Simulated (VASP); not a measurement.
Na3Bi:

```
CELL_PARAMETERS angstrom
5.44800 0.00000 0.00000
-2.72400 4.71811 0.00000
0.00000 0.00000 9.65500
ATOMIC_POSITIONS crystal
Bi 0.66667 0.33333 0.75000
Bi 0.33333 0.66667 0.25000
Na 0.66667 0.33333 0.41700
Na 0.33333 0.66667 0.91700
Na 0.66667 0.33333 0.08300
Na 0.33333 0.66667 0.58300
Na 0.00000 0.00000 0.75000
Na 0.00000 0.00000 0.25000
```

```yaml
Program: VASP 6.6.1
Task: relaxation of cell and atoms
Functional: RPBE
Potentials_or_basis: VASP PAW PBE potentials, release 64 (Bi_d, Na_pv)
Cutoff: 600 eV
k_mesh: 5 × 5 × 3
Occupations: fermi-dirac, width 0.05 eV
Spin: no spin polarisation
```

At the start: pressure 1.3 GPa; volume 31.02 Å³/atom.

Question: How do energy, volume and symmetry change on relaxing?

Answer: Over 7 steps the energy falls by 8.7 meV/atom and the volume is 33.33 Å³/atom (+7.4 %); space group P6_3/mmc (No. 194, to 0.05 Å).

The path:
```tsv
step	energy change (eV)	largest force (eV/Å)	pressure (GPa)	volume (Å³)
1	0.0000	0.0096	1.28	248.17
2	-0.0525	0.0158	0.58	257.19
3	-0.0689	0.0202	0.08	264.95
4	-0.0693	0.0207	0.01	266.21
5	-0.0693	0.0211	0.00	266.58
6	-0.0695	0.0175	0.00	266.60
7	-0.0697	0.0097	0.00	266.63
```

Final structure:
```
CELL_PARAMETERS angstrom
5.57050 0.00000 0.00000
-2.78525 4.82420 0.00000
0.00000 0.00000 9.92195
ATOMIC_POSITIONS crystal
Bi 0.66667 0.33333 0.75000
Bi 0.33333 0.66667 0.25000
Na 0.66667 0.33333 0.41749
Na 0.33333 0.66667 0.91749
Na 0.66667 0.33333 0.08251
Na 0.33333 0.66667 0.58251
Na 0.00000 0.00000 0.75000
Na 0.00000 0.00000 0.25000
```

Caveat: the PAW data sets were made with another functional, which shifts forces and pressure a little.

The RPBE cell relaxation behind this (8 atoms in its input) took 8.4 min of wall time on one MPI rank of Intel Xeon Platinum 8259CL (Skylake/Cascade Lake). The command was `mpirun -np 1 vasp_std > vasp.out`. The host was shared with other jobs, which can slow a run.
